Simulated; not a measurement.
BaGaSi under pressure: fit and missing row

BaGaSi, P-6m2, a = 4.270 Å, c = 5.136 Å. The structure is a Materials Project entry; whether it is the stable form wasn't checked. The program: PBE, PAW, 420 eV, Γ-centred 12×12×8 mesh on 3 atoms, Gaussian smearing 0.10 eV; no spin polarisation. Cell and atoms are relaxed at each pressure, and no other structure is tried, so the rows at high pressure may lie past a change of phase.

```tsv
V (Å³/atom)	P (GPa)
17.304	49.99
20.232	25.00
22.765	12.03
25.155	4.01
?	0.96
27.036	0.00
27.657	-0.99
```

Task: Take V0 = 27.036 Å³/atom, fit the third-order Birch–Murnaghan form to the other rows, and predict the missing volume.

Result: With the Eulerian strain f = ½[(V0/V)^(2/3) − 1] and y = P/[3f(1 + 2f)^(5/2)], the form is the line y = B0 + 1.5 B0 (B0′ − 4) f. Rows (f, y): 0.17324, 45.7; 0.10660, 48.2; 0.06073, 49.6; 0.02462, 48.1; -0.00751, 45.6. Means f = 0.07154, y = 47.440; Σ(Δf)² = 0.02014, ΣΔfΔy = -0.05918; the slope is their ratio. y = 47.65 − 2.938 f GPa, so B0 = 47.6 GPa and B0′ = 4 + 2 × (-2.938)/(3 × 47.65) = 3.96. P = 0.96 GPa is met at f = 0.00650 (y = 47.63), so V = V0 (1 + 2f)^(−3/2) = 26.517 Å³/atom. The run gave 26.500 Å³/atom, so the fit is 0.017 Å³/atom too high, within the rms miss on the fitted rows (0.087 Å³/atom). With a term in f² added B0′ becomes 4.99, so this figure hangs on the form.

The mesh isn't the same in all rows (12×12×8, 12×12×10).

Time and hardware: 7 of the runs behind this (inputs of 3 atoms) took 34 s to 1.8 min of wall time each (median 64 s), on 1 to 2 threads of Intel Xeon 6975P-C (Granite Rapids), where recorded. Of these: PBE cell relaxation, 34 s on 2 threads. Some hosts were shared with other jobs. The program was a development build.
